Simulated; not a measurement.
A plane-wave DFT run (scalar-relativistic PAW potentials unless the input names others): input and command.

```yaml
crystal:
  lattice:
    - [-3.1153646701, 3.1153646701, 2.4330460341]
    - [3.1153646701, -3.1153646701, 2.4330460341]
    - [3.1153646701, 3.1153646701, -2.4330460341]
  atoms:
    - { symbol: Ta, position: [0.1587370745, 0.6587370745, 0.817474149] }
    - { symbol: Ta, position: [0.6587370745, 0.8412629255, 0.5] }
    - { symbol: Ta, position: [0.8412629255, 0.3412629255, 0.182525851] }
    - { symbol: Ta, position: [0.3412629255, 0.1587370745, 0.5] }
    - { symbol: Ni, position: [0.75, 0.75, 0.0] }
    - { symbol: Ni, position: [0.25, 0.25, 0.0] }
basis:
  ecutwfc: 420
kpoints:
  mp_grid: { grid: [10, 10, 10] }
hamiltonian:
  xc: pbe
scf:
  occupations: { method: fixed }
  max_iter: 60
output:
  forces: true
  eigenvalues: true
  stress: true
```

```bash
dft run input.yaml --threads 1 --pin off --max-ram 2560MiB --backend cpu --events-out ev --progress --plain --runs-dir out
```

Abridged log:
```
Basis set: ecut = 420 eV, 1857 PW (Γ), exchange–correlation on 72×72×72 points (8 copies of the dense FFT grid, shifted against one another)
Bands: 53, of which v1, the nominal top of the filled ones, is band 44 counted from 1 (43 counted from 0)
Symmetry: 16 space group operations
k-points: 102 of 1000
SCF iter   1: F=—  HF=-51409.775039 eV  |F-HF|=—  |Δ(HF+E_count)|=         —  Δρ=6.96e-3  dr2=3.30e-2  ethr=1.77e-3  ⟨swp⟩=4.3  Hψ=15922  notcnv=0  defer=568
SCF iter   2: F=—  HF=-51409.778754 eV  |F-HF|=—  |Δ(HF+E_count)|=   3.71e-3  Δρ=9.82e-3  dr2=5.85e-2  ethr=3.75e-5  ⟨swp⟩=2.4  Hψ=10040  notcnv=0  defer=705
SCF iter   3: F=—  HF=-51409.776804 eV  |F-HF|=—  |Δ(HF+E_count)|=   1.95e-3  Δρ=7.45e-3  dr2=4.53e-2  ethr=3.75e-5  ⟨swp⟩=2.4  Hψ=7253  notcnv=0  defer=692
SCF iter   4: F=—  HF=-51409.774155 eV  |F-HF|=—  |Δ(HF+E_count)|=   2.65e-3  Δρ=2.68e-3  dr2=5.90e-3  ethr=3.75e-5  ⟨swp⟩=2.0  Hψ=5365  notcnv=0  defer=708
SCF iter   5: F=—  HF=-51409.773758 eV  |F-HF|=—  |Δ(HF+E_count)|=   3.98e-4  Δρ=5.44e-4  dr2=2.56e-4  ethr=6.70e-6  ⟨swp⟩=2.0  Hψ=5385  notcnv=0  defer=678
SCF iter   6: F=—  HF=-51409.773749 eV  |F-HF|=—  |Δ(HF+E_count)|=   8.49e-6  Δρ=2.56e-4  dr2=5.37e-5  ethr=2.91e-7  ⟨swp⟩=1.3  Hψ=5169  notcnv=0  defer=307
SCF iter   7: F=—  HF=-51409.773750 eV  |F-HF|=—  |Δ(HF+E_count)|=   7.77e-7  Δρ=1.19e-5  dr2=1.19e-7  ethr=1.14e-10  ⟨swp⟩=10.9  Hψ=29724  notcnv=0
SCF iter   8: F=-51409.773750 eV  HF=-51409.773750 eV  |F-HF|=5.31e-8  |Δ(HF+E_count)|=   4.73e-9  Δρ=8.54e-6  dr2=5.61e-8  ethr=1.14e-10  ⟨swp⟩=4.0  Hψ=15947  notcnv=0
SCF 1 converged in 8 iterations: F = -51409.773750 eV  dr2 = 5.61e-8
SCF converged after 8 iterations
Free energy (F): -51409.773750 eV
Harris-Foulkes:  -51409.773750 eV  (|F-HF|=5.31e-8)
Internal energy: -51409.773750 eV  (E = F + TS)
E sigma→0 (E₀):  -51409.773750 eV
Fermi energy:    19.173757 eV
--- Forces (eV/Å), atoms counted from 1 ---
  atom   1  Ta    -0.07673121    -0.07673121     0.00000000
  atom   2  Ta     0.07673121    -0.07673121     0.00000000
  atom   3  Ta     0.07673121     0.07673121     0.00000000
  atom   4  Ta    -0.07673121     0.07673121     0.00000000
  atom   5  Ni     0.00000000     0.00000000     0.00000000
  atom   6  Ni     0.00000000     0.00000000     0.00000000
--- Stress (GPa, compression-positive) ---
        0.168236       0.000000       0.000000
        0.000000       0.168236       0.000000
        0.000000       0.000000      -0.675403
  P = ⅓ Tr σ = -0.1130 GPa (-1.130 kbar)
```

Task: What should be changed?

Result: The fault is fixed occupations on a metal: they fill the same number of bands at every k-point, while the true filling differs from point to point (scf.occupations: {"method": "gaussian", "width": 0.1} → {"method": "fixed"}, the first being the value of the sound run). Setting it back cures it. The log, from which this was withheld above, says: «WARN: a fill by count may have filled part of one level: at k-index 35 the highest filled band, 18.643479 eV, and the lowest empty band, 18.643479 eV, stand 7.105e-15 eV apart, within the solve's uncertainty, 3.162e-4 eV. If they are one level, whatever splits it, however little, can move the result. A smearing (`scf.occupations.method` with a `width`) well over the split that the run's distortions make …» The run converged all the same, with an energy at zero smearing 25.91 meV/atom above the reference's, pressure -0.11 GPa, largest force 0.109 eV/Å, no gap on the mesh, so convergence alone doesn't show that an input is right. A reference run on usual settings, whose relaxation ended at this geometry, converged, and the end of its own relaxation has pressure 0.00 GPa, largest force 0.000 eV/Å, no gap on the mesh.

Time: 27 s on 1 thread of Intel(R) Xeon(R) Platinum 8488C (Sapphire Rapids), on a shared host, peak memory 0.64 GiB.